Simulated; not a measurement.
Input and command of a calculation (plane waves; scalar-relativistic PAW potentials unless the input names others):

```yaml
crystal:
  lattice:
    - [2.7513778946, 0.0, 0.0]
    - [-1.3756889473, 2.3827631521, 0.0]
    - [0.0, 0.0, 4.46229]
  atoms:
    - { symbol: Ir, position: [0.5722384816, 0.1444769631, 0.75] }
    - { symbol: Ir, position: [0.3333333333, 0.6666666667, 0.25] }
basis:
  ecutwfc: 500
kpoints:
  mp_grid: { grid: [18, 18, 12] }
hamiltonian:
  xc: r2scan
scf:
  occupations: { method: gaussian, width: 0.15 }
  max_iter: 80
output:
  forces: true
  eigenvalues: true
  stress: true
accuracy: many
```

```bash
dft run input.yaml --threads 1 --pin off --max-ram 2560MiB --backend cpu --events-out ev --progress --plain --runs-dir out
```

Will this input run?

The program refuses it, because of a value of the wrong type (accuracy: not typed → "many"). Without that key it is accepted.

Abridged log:
```
Error: YAML parse error: error: line 22 column 1: unknown variant `many`, expected one of low, medium, high
  --> <input>:22:1
   |
20 |   eigenvalues: true
21 |   stress: true
22 | accuracy: many
   | ^ unknown variant `many`, expected one of low, medium, high
```